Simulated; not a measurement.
Input and command of a calculation (plane waves; scalar-relativistic PAW potentials unless the input names others):

```yaml
crystal:
  lattice:
    - [4.6706394535, 2.6965949458, -4.9836895311]
    - [0.0, -5.3931898916, -4.9836895311]
    - [-4.6706394535, 2.6965949458, -4.9836895311]
  atoms:
    - { symbol: Fe, position: [0.0538678548, 0.3873123049, 0.0526114615], spin: 2.0 }
    - { symbol: Al, position: [0.0561946207, 0.0576235582, 0.3877753097] }
    - { symbol: Al, position: [0.3890573204, 0.3896392673, 0.7229111185] }
    - { symbol: Al, position: [0.7241791082, 0.3896390707, 0.3877753098] }
    - { symbol: Al, position: [0.3890550322, 0.0576248268, 0.0549209258] }
    - { symbol: Al, position: [0.0561948172, 0.7225017705, 0.7229111185] }
    - { symbol: Al, position: [0.3902026425, 0.7236470926, 0.3889362448] }
    - { symbol: Al, position: [0.7255767593, 0.0590212094, 0.7242846574] }
    - { symbol: Al, position: [0.7241803767, 0.7224994822, 0.0549209258] }
    - { symbol: Al, position: [0.7775232074, 0.1109676575, 0.1094818581] }
    - { symbol: Al, position: [0.7796265464, 0.779510124, 0.4447903568] }
    - { symbol: Al, position: [0.1107750229, 0.1109594564, 0.776238904] }
    - { symbol: Al, position: [0.446065674, 0.1130709965, 0.4447903568] }
    - { symbol: Al, position: [0.1110389491, 0.7786045573, 0.1097725423] }
    - { symbol: Al, position: [0.7775150064, 0.444219473, 0.776238904] }
    - { symbol: Al, position: [0.1110377343, 0.4444821844, 0.4439082018] }
    - { symbol: Al, position: [0.4460606317, 0.7795050818, 0.7783514071] }
    - { symbol: Al, position: [0.4451601073, 0.4444833992, 0.1097725423] }
    - { symbol: "N", position: [0.9189675184, 0.2524119685, 0.9176719257] }
    - { symbol: "N", position: [0.9290621927, 0.9295994174, 0.2616725694] }
    - { symbol: "N", position: [0.262950358, 0.2625052806, 0.5948882041] }
    - { symbol: "N", position: [0.5961549674, 0.2625066428, 0.2616725694] }
    - { symbol: "N", position: [0.2629424585, 0.9295944704, 0.9277901992] }
    - { symbol: "N", position: [0.9290608306, 0.596394808, 0.5948882041] }
    - { symbol: "N", position: [0.2632173918, 0.5966618419, 0.2619574586] }
    - { symbol: "N", position: [0.5967657664, 0.9302102164, 0.5954883428] }
    - { symbol: "N", position: [0.5961500204, 0.5963869086, 0.9277901992] }
    - { symbol: "N", position: [0.9811662083, 0.3146106584, 0.3305723285] }
    - { symbol: "N", position: [0.986143187, 0.9821188007, 0.6473982294] }
    - { symbol: "N", position: [0.3318378704, 0.3146097509, 0.979893108] }
    - { symbol: "N", position: [0.6486743506, 0.3195876371, 0.6473982294] }
    - { symbol: "N", position: [0.318822808, 0.9849861788, 0.3175480592] }
    - { symbol: "N", position: [0.9811653008, 0.6652823204, 0.979893108] }
    - { symbol: "N", position: [0.3188180185, 0.6522624686, 0.6502691508] }
    - { symbol: "N", position: [0.6486796071, 0.9821240571, 0.9848556663] }
    - { symbol: "N", position: [0.6515417287, 0.6522672581, 0.3175480592] }
  host:
    lattice:
      - [3.1137596357, 0.0, 0.0]
      - [-1.5568798178, 2.6965949458, 0.0]
      - [0.0, 0.0, 4.9836895311]
    atoms:
      - { symbol: Al, position: [0.6666666667, 0.3333333333, 0.4990220813] }
      - { symbol: Al, position: [0.3333333333, 0.6666666667, 0.9990220813] }
      - { symbol: "N", position: [0.6666666667, 0.3333333333, 0.8809779187] }
      - { symbol: "N", position: [0.3333333333, 0.6666666667, 0.3809779187] }
total_charge: -1
basis:
  ecutwfc: 420
  xc_grid: 2
kpoints:
  mp_grid: { grid: [2, 3, 3], shift: [0.5, 0.5, 0.5] }
hamiltonian:
  xc: pbesol
scf:
  occupations: { method: gaussian, width: 0.01 }
  max_iter: 80
output:
  forces: true
  eigenvalues: true
magnetization:
  spin_polarized: true
```

```bash
dft run input.yaml --threads 4 --pin off --max-ram 8192MiB --backend cpu --events-out ev --progress --plain --runs-dir out
```

Abridged log:
```
Warning: crystal.symmetry: narrowed to the stabiliser of the k-point mesh — unitary ops 2 → 1; excluded 1 operation that carries a point of the 2×3×3 mesh (shift [0.5, 0.5, 0.5]) off the mesh (the run samples exactly the mesh kpoints.mp_grid names, as under crystal.symmetry.detect: false, and its converged state has the mesh's symmetry, not the crystal's; ε∞, the Born charges and the force constants of a linear response (`dielectric:` by the response, `phonons.method: dfpt`) are averaged over those of the crystal's operations that the state keeps within a tolerance, where `mesh_tensors`, `unav ...
Pseudopotentials: kind: paw
Pseudopotential: Fe, paw, valence charge 16, recommended cutoff 420 eV (normal)
Pseudopotential: Al, paw, valence charge 3, recommended cutoff 420 eV (normal)
Pseudopotential: N, paw, valence charge 5, recommended cutoff 420 eV (normal)
Functional definition: PBEsol
Crystal: 36 atoms, lattice volume = 376.612 Å³
Basis set: ecut = 420 eV, 7361 PW (Γ), exchange–correlation on 100×100×100 points (8 copies of the dense FFT grid, shifted against one another)
Bands: 116, of which v1, the nominal top of the filled ones, is band 79 counted from 1 (78 counted from 0)
Symmetry: 1 space group operations
k-points: 9 of 18 (time reversal used)
Initial density: superposition of atomic densities (chi_scale 0.1, normalization cell, long waves kept (reshape's long-wave potential 0.25 eV rms))
Starting moments: Σ|m| = 2 μB on 1 of 36 sites
Initial wavefunctions: pseudopotential atomic-orbital guess
Functional: x = pbesol(κ = 0.804, μ = 0.12345679), c = pbesol(β = 0.046)
SCF iter   1: F=—  HF=-20238.181278 eV  |F-HF|=—  |Δ(HF+E_count)|=         —  Δρ=7.89e-2 (↑7.89e-2 ↓6.17e-2) dr2=7.04e1  dr2_m=4.30e0  M=4.000 μB ∫|m|=4.003 μB  β_m=0.30  ethr=3.10e-3  ⟨swp⟩=6.0  Hψ=8834  notcnv=0  defer=165
Mixer restart at iter 1: flushing history
spin=Collinear: Kerker preconditioning applied to the charge; magnetization (m = ρ↑ − ρ↓) channel mixes plain (no charge-response kernel on spin).
SCF iter   2: F=—  HF=-20224.901869 eV  |F-HF|=—  |Δ(HF+E_count)|=    1.33e1  Δρ=4.56e-2 (↑4.56e-2 ↓3.74e-2) dr2=2.48e1  dr2_m=1.72e0  M=4.000 μB ∫|m|=4.003 μB  β_m=0.50  ethr=3.10e-3  ⟨swp⟩=2.4  Hψ=3941  notcnv=0  defer=550
SCF iter   3: F=—  HF=-20218.292993 eV  |F-HF|=—  |Δ(HF+E_count)|=    6.61e0  Δρ=1.36e-2 (↑1.36e-2 ↓1.30e-2) dr2=2.46e0  dr2_m=3.95e-2  M=4.000 μB ∫|m|=4.007 μB  β_m=0.71  ethr=3.10e-3  ⟨swp⟩=2.6  Hψ=3906  notcnv=0  defer=553
SCF iter   4: F=—  HF=-20217.850548 eV  |F-HF|=—  |Δ(HF+E_count)|=   4.42e-1  Δρ=8.73e-3 (↑8.73e-3 ↓6.53e-3) dr2=6.63e-1  dr2_m=7.25e-3  M=4.000 μB ∫|m|=4.016 μB  β_m=0.60  ethr=1.56e-3  ⟨swp⟩=2.6  Hψ=3121  notcnv=0  defer=553
SCF iter   5: F=—  HF=-20217.775302 eV  |F-HF|=—  |Δ(HF+E_count)|=   7.52e-2  Δρ=1.65e-3 (↑1.52e-3 ↓1.65e-3) dr2=1.48e-1  dr2_m=3.22e-4  M=4.000 μB ∫|m|=4.016 μB  β_m=0.76  ethr=4.20e-4  ⟨swp⟩=2.4  Hψ=3963  notcnv=0  defer=554
SCF iter   6: F=—  HF=-20217.767366 eV  |F-HF|=—  |Δ(HF+E_count)|=   7.94e-3  Δρ=1.17e-3 (↑1.07e-3 ↓1.17e-3) dr2=3.77e-2  dr2_m=1.60e-4  M=4.000 μB ∫|m|=4.017 μB  β_m=0.88  ethr=9.34e-5  ⟨swp⟩=2.0  Hψ=2191  notcnv=0  defer=554
SCF iter   7: F=—  HF=-20217.760977 eV  |F-HF|=—  |Δ(HF+E_count)|=   6.39e-3  Δρ=7.75e-4 (↑7.75e-4 ↓4.96e-4) dr2=9.87e-3  dr2_m=9.66e-5  M=4.000 μB ∫|m|=4.016 μB  β_m=0.90  ethr=2.39e-5  ⟨swp⟩=2.6  Hψ=3956  notcnv=0  defer=561
SCF iter   8: F=—  HF=-20217.759601 eV  |F-HF|=—  |Δ(HF+E_count)|=   1.38e-3  Δρ=4.66e-4 (↑3.25e-4 ↓4.66e-4) dr2=3.19e-3  dr2_m=2.62e-5  M=4.000 μB ∫|m|=4.016 μB  β_m=0.95  ethr=6.25e-6  ⟨swp⟩=2.6  Hψ=3198  notcnv=0  defer=561
   ...
SCF 1 converged in 19 iterations: F = -20217.759019 eV  dr2 = 4.50e-8
SCF converged after 19 iterations
Magnetization: 4.0000 μB (81.0000 up, 77.0000 down)
Absolute magnetization: 4.0166 μB (∫|ρ↑−ρ↓|, with the PAW one-centre terms)
Spin contamination: 0.0214 ħ² per cell (⟨S²⟩ above its minimum at these occupations)
Per-site moments (μB) at R_I (Å): [(2.92320331, 0.82634203), (0.00243020, 0.76396000), (0.00245742, 0.76395071), (0.00246145, 0.76396000), (0.00245593, 0.76395751), (0.00242993, 0.76395071), (0.00064848, 0.77929181), (4.83509741e-5, 0.78217928), (0.00245971, 0.76395751), (0.00175733, 0.76466552), (9.99734830e-5, 0.77826209), (0.00174268, 0.76465662), (0.00010374, 0.77826209), (0.00193579, 0.76784147), (0.00175800, 0.76465662), (0.00193539, 0.76784689), (0.00010372, 0.77826814), (0.00195454, 0.76784147), (0.05828765, 0.76465662), (0.00217326, 0.77826209), (0.00214036, 0.77827061), (0.00228559,  ...
Free energy (F): -20217.759019 eV
Harris-Foulkes:  -20217.759019 eV  (|F-HF|=2.41e-8)
Internal energy: -20217.757008 eV  (E = F + TS)
E sigma→0 (E₀):  -20217.758013 eV
Entropy (-TS):   -0.002010 eV (-0.056 meV/atom)
Fermi energy:    10.284985 eV
--- Forces (eV/Å), atoms counted from 1 ---
  atom   1  Fe     0.00002754    -0.00067999     0.00480990
  atom   2  Al    -0.00219732    -0.00162856     0.00250344
  atom   3  Al     0.00074337     0.00201210     0.00337997
  atom   4  Al    -0.00034342     0.00196862     0.00213681
  atom   5  Al     0.00259894    -0.00009686     0.00337014
  atom   6  Al    -0.00259161    -0.00079074     0.00327289
  atom   7  Al     0.00041393    -0.00026831    -0.00172365
  atom   8  Al    -0.00122591     0.00025793     0.00197571
  atom   9  Al     0.00162996    -0.00153588     0.00289747
  atom  10  Al     0.00073276     0.00063604    -0.00090925
  atom  11  Al    -0.00298641    -0.00162791    -0.00095264
  atom  12  Al    -0.00054915    -0.00006037     0.00081701
  atom  13  Al    -0.00039149     0.00344714    -0.00073329
  atom  14  Al     0.00029153    -0.00310582    -0.00251871
  atom  15  Al     0.00069417     0.00133931    -0.00075088
  atom  16  Al    -0.00204930     0.00123296    -0.00235252
  atom  17  Al     0.00304421    -0.00211305    -0.00146298
  atom  18  Al     0.00158430     0.00062823    -0.00263399
  atom  19  N     -0.00063253     0.00049503    -0.00754995
  atom  20  N      0.00005976    -0.00138768    -0.00108334
  atom  21  N     -0.00068771    -0.00022842    -0.00219213
  atom  22  N      0.00277863    -0.00156175    -0.00017566
  atom  23  N     -0.00052433    -0.00086496    -0.00292231
  atom  24  N     -0.00044596    -0.00012964    -0.00110940
  atom  25  N     -0.00019781    -0.00032381     0.00121961
  atom  26  N     -0.00049012     0.00017287    -0.00228525
  atom  27  N     -0.00034796     0.00248567    -0.00093409
  atom  28  N     -0.00231557     0.00190077     0.00377699
  atom  29  N     -0.00411280    -0.00267869    -0.00493440
  atom  30  N     -0.00012727     0.00038839     0.00390067
  atom  31  N      0.00083694     0.00519611    -0.00361015
  atom  32  N      0.00080730     0.00354474     0.00225988
  atom  33  N      0.00008939    -0.00242033     0.00389197
  atom  34  N      0.00350461    -0.00110337     0.00171237
  atom  35  N      0.00443802    -0.00190231    -0.00346225
  atom  36  N     -0.00205381    -0.00119814     0.00237777
```

One setting here is unusual or wrong in general: a mesh that breaks the symmetry (kpoints.mp_grid.grid: [2, 2, 2] → [2, 3, 3]). For this cell it did little harm to the result: the run converged in 19 SCF iterations with an energy at zero smearing 0.33 meV/atom below the reference's, largest force 0.008 eV/Å, no gap on the mesh. The program drops the symmetry operations that the mesh breaks, which leaves more k-points to solve, 9 here. A reference run on usual settings, whose relaxation ended at this geometry, converged, and the end of its own relaxation has largest force 0.014 eV/Å, no gap on the mesh.

Time: 57 s on 4 threads of Intel(R) Xeon(R) Processor @ 2.70GHz (shared host), peak memory 1.5 GiB.